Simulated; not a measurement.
The cell is COD entry 4343767, as deposited and not checked against the literature; nothing was relaxed. The listed cell was then made from it by scaling, straining or moving an atom.

SnP: DFT, PBEsol, all-electron PAW with datasets made for the crystal, scalar-relativistic. What sets it apart from a plain run of this crystal: volume scaled by 0.94.

Command: `dft run input.yaml --threads 1 --pin off --max-ram 3072MiB --backend cpu --events-out ev --progress --plain --runs-dir out` The run took 17 s on 1 thread of Intel(R) Xeon(R) 6975P-C (Granite Rapids), with other jobs on the host, peak memory 0.71 GiB.

```yaml
crystal:
  lattice:
    - [-1.8763971912, 1.8763971912, 2.9206359831]
    - [1.8763971912, -1.8763971912, 2.9206359831]
    - [1.8763971912, 1.8763971912, -2.9206359831]
  atoms:
    - { symbol: Sn, position: [0.0, 0.0, 0.0] }
    - { symbol: P, position: [0.428, 0.428, 0.0] }
kpoints:
  mp_grid: { grid: [13, 13, 13] }
scf:
  occupations: { method: fermi_dirac, width: 0.05 }
hamiltonian:
  xc: pbesol
  pseudopotentials: { kind: all_electron, datasets: crystal }
output:
  forces: true
  stress: true
  eigenvalues: true
  efg: { contact_densities: true }
```

Output (standing set-up lines are left out):

```
hamiltonian.pseudopotentials.datasets: crystal makes datasets for this crystal and solves the spheres of its atoms anew in each pass: cutoff 260.0 eV, the density's 1040.0 eV; for an error of 0.50 meV an atom under PBE, 1.0 meV for the cell; an energy difference from a run of another recipe may be off by several times the error for the cell, under r2SCAN by more, where some 0.1 meV an atom stays at smaller errors; P in spheres of 1.122 Å, 5 of its electrons in bands; Sn in spheres of 1.376 Å, 14 of its electrons in bands
Pseudopotential: Sn, paw, valence charge 14, recommended cutoff 260 eV (normal), Koelling and Harmon's equation, gaussian nucleus
Pseudopotential: P, paw, valence charge 5, recommended cutoff 260 eV (normal), Koelling and Harmon's equation, gaussian nucleus
Crystal: 2 atoms, lattice volume = 41.133 Å³
Basis set: ecut = 260 eV, 371 PW (Γ), exchange–correlation on 48×48×48 points (8 copies of the dense FFT grid, shifted against one another)
PAW one-centre angular grid: P, 110 points (default); XC on its mesh's 1923 points in the sphere
iter 1 solved again at ethr=3.07e-3 eV; its pass at ethr=1.00e-1 eV (dr2=5.83e-1 eV) is discarded
SCF iter   1: F=—  HF=-177308.603217 eV  |F-HF|=—  |Δ(HF+E_count)|=         —  Δρ=3.10e-2  dr2=6.13e-1  ethr=3.07e-3  ⟨swp⟩=3.3  Hψ=15347  notcnv=0
preconditioner: auto → Kerker (q_TF=auto, 2.399 Å⁻¹)  [metal: Δε(μ)=0.029 eV  Ē_g=18.190 eV  σ=0.050 eV  W_gap=0.14  n_scr=14 (ndim 8)  ℏωp=25.2 eV  f_vac=0.002  D(μ)=0.42/eV (n_scr^D=0)]
SCF iter   2: F=—  HF=-177308.495168 eV  |F-HF|=—  |Δ(HF+E_count)|=   1.08e-1  Δρ=1.85e-2  dr2=1.97e-1  ethr=3.07e-3  ⟨swp⟩=2.0  Hψ=5488  notcnv=0
iter 3 solved again at ethr=4.79e-5 eV; its pass at ethr=1.04e-3 eV (dr2=9.10e-3 eV) is discarded
SCF iter   3: F=—  HF=-177308.443915 eV  |F-HF|=—  |Δ(HF+E_count)|=   5.13e-2  Δρ=4.77e-3  dr2=9.18e-3  ethr=4.79e-5  ⟨swp⟩=2.0  Hψ=12126  notcnv=0
SCF iter   4: F=—  HF=-177308.441182 eV  |F-HF|=—  |Δ(HF+E_count)|=   2.73e-3  Δρ=2.24e-3  dr2=2.09e-3  ethr=4.79e-5  ⟨swp⟩=2.0  Hψ=4666  notcnv=0
SCF iter   5: F=—  HF=-177308.440687 eV  |F-HF|=—  |Δ(HF+E_count)|=   4.95e-4  Δρ=2.92e-4  dr2=4.49e-5  ethr=1.10e-5  ⟨swp⟩=2.0  Hψ=6190  notcnv=0  defer=1
SCF iter   6: F=—  HF=-177308.440706 eV  |F-HF|=—  |Δ(HF+E_count)|=   1.85e-5  Δρ=1.09e-4  dr2=5.80e-6  ethr=2.36e-7  ⟨swp⟩=3.0  Hψ=6411  notcnv=0
SCF iter   7: F=—  HF=-177308.440704 eV  |F-HF|=—  |Δ(HF+E_count)|=   2.10e-6  Δρ=2.87e-5  dr2=4.49e-7  ethr=3.06e-8  ⟨swp⟩=3.0  Hψ=6341  notcnv=0
SCF iter   8: F=—  HF=-177308.440704 eV  |F-HF|=—  |Δ(HF+E_count)|=   1.47e-7  Δρ=1.52e-5  dr2=1.44e-7  ethr=2.36e-9  ⟨swp⟩=2.0  Hψ=4640  notcnv=0
SCF iter   9: F=-177308.440704 eV  HF=-177308.440704 eV  |F-HF|=6.69e-10  |Δ(HF+E_count)|=  8.73e-11  Δρ=2.77e-6  dr2=4.93e-9  ethr=7.57e-10  ⟨swp⟩=3.0  Hψ=5627  notcnv=0
SCF 1 converged in 9 iterations: F = -177308.440704 eV  dr2 = 4.93e-9
  Residual-converged pass: ⟨swp⟩=3.1  Hψ=5546  notcnv=0  max |occ|·‖R‖ = 5.2e-6 eV (tolerance 5.3e-6 eV)  dr2=4.64e-9  dr2_onsite=8.69e-10  max |Δocc| = 3.3e-9
  greatest PAW one-centre occupation: 0.990 electrons in one spin orbital (limit 2), on the Sn atom at site 0 (counted from 0), in its partial waves of l = 2
SCF converged after 9 iterations
Free energy (F): -177308.440704 eV
Harris-Foulkes:  -177308.440704 eV  (|F-HF|=6.69e-10)
Internal energy: -177308.437350 eV  (E = F + TS)
E sigma→0 (E₀):  -177308.439027 eV
Entropy (-TS):   -0.003354 eV (-1.677 meV/atom)
Past the cutoff: the bands carry plane waves up to 1.75 times it, of which those up to 1.5 times it add -0.000144 eV an atom, each by itself; the spheres take 0.000282 eV an atom off the energy for waves past 1.75 times it
By the cutoff:   a pressure is off by up to 0.007 GPa (1.2 times the spheres' own share and the shells' term, over an atom's volume, and 0.004 GPa: a bound that held against runs at twice the plane waves)
Past the cutoffs: a stress includes 0.0004 GPa for waves and charges beyond them, in addition to the slope of what the spheres take
In the spheres:  the bands' charges fall short by 4.8e-7 e at most (sound up to 1e-3)
Fermi energy:    13.343115 eV
--- Per-component energies (eV) ---
  The terms above E_closure are by the made datasets' own strengths, without shells solved beside the bands.
--- Forces (eV/Å), atoms counted from 1 ---
  atom   1  Sn    -0.00000000    -0.00000000    -0.59785954
  atom   2  P      0.00000000     0.00000000     0.59785756
  max |Σ_I F_I| component: 1.99e-6 eV/Å
--- Stress (GPa, compression-positive) ---
        4.407162      -0.000000       0.000000
       -0.000000       4.407162      -0.000000
        0.000000      -0.000000       7.732735
  P = ⅓ Tr σ = 5.5157 GPa (55.157 kbar)
--- PAW observables at the nuclei: V_zz in 10²¹ V/m², potentials from the cell's mean, atoms counted from 1 ---
  atom   1  Sn V_zz =    -5.765178   η = 0.0000   by run symmetry: allowed
            electrostatic potential = -8172.041497 V   contact ρ = 1234502.681456 e/Å³
  atom   2  P  V_zz =    -1.984075   η = 0.0000   by run symmetry: allowed
            electrostatic potential = -1496.982943 V   contact ρ = 15979.585455 e/Å³
--- Band table (eV; the first three rows and the last of 196) ---
  k-point 0: bands = ["-8.2550", "-8.2344", "-8.2249", "-8.2077", "-8.2077", "-0.4424", "11.7649", "11.7649", "11.9502", "12.1276", "17.6196", "17.9626"]
  k-point 1: bands = ["-8.2536", "-8.2299", "-8.2278", "-8.2093", "-8.2054", "-0.3272", "10.4549", "11.5373", "11.9115", "13.4570", "17.3006", "17.5519"]
  k-point 2: bands = ["-8.2523", "-8.2345", "-8.2181", "-8.2128", "-8.1990", "0.0176", "9.2939", "10.9859", "11.3685", "14.8336", "16.4377", "16.8086"]
  k-point 195: bands = ["-8.3096", "-8.2487", "-8.2116", "-8.1628", "-8.1616", "2.3933", "5.7065", "8.9042", "9.9172", "10.8393", "16.0554", "21.1898"]
```
